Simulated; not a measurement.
CrSBr:

```
Br Cr S
1.0
     3.54046    0.00000    0.00000
     0.00000    4.75547    0.00000
     0.00000    0.00000    8.39404
Br Cr S
2 2 2
Direct
  0.50000 0.50000 0.33404
  0.00000 0.00000 0.66596
  0.00000 0.50000 0.12126
  0.50000 0.00000 0.87874
  0.00000 0.00000 0.07050
  0.50000 0.50000 0.92950
```

The cell is a database's computed one.

Base run:

| Item | Value |
| --- | --- |
| Program | unnamed code |
| Functional | PBEsol |
| Potentials or basis | built-in PAW |
| Cutoff | 420 eV (not typed: the program's choice for these potentials) |
| k mesh | 6 × 5 × 3 |
| Occupations | fermi-dirac, width 0.05 eV |
| Spin | collinear spin, ferromagnetic start |
| Starting moments | [0.0, 0.0, 6.0, 6.0, 0.0, 0.0] μB |
| Fixed moment | 12 μB |

Its results: pressure 10.3 GPa; site moments Br +0.39; Cr +3.59; S +0.77 μB; largest force 1.420 eV/Å.

Question: The run is repeated on the same cell with these changes: fixed moment from 12 μB to 1.5 μB; moments at the start from [0.0, 0.0, 6.0, 6.0, 0.0, 0.0] to [0.0, 0.0, 0.75, 0.75, 0.0, 0.0]. What comes out?

Answer: Pressure -5.4 GPa; site moments Br +0.00; Cr +0.69; S -0.02 μB; largest force 0.486 eV/Å.

Caveats: the total moment is fixed, so each spin has its own Fermi level; only a ferromagnetic start was run, and an antiferromagnetic order may lie lower in energy; the PAW data sets come from PBE, with cores solved anew for the run's functional, which leaves a small shift of forces and pressure; the thresholds are loose for stress; forces of over 1 eV/Å show positions far from the minimum, so gaps and moduli don't describe the material at rest (some runs).

Timing: of two timed runs behind this (PBEsol single point; inputs of 6 atoms), the shorter needed 14 s of wall time and the longer 15 s, on 2 threads of Arm Neoverse V1. Launch command: `dft run input.yaml --threads 2 --pin off --max-ram 5632MiB --backend cpu --events-out ev --progress --plain --runs-dir out`. The hosts were shared, and the program was a development build.
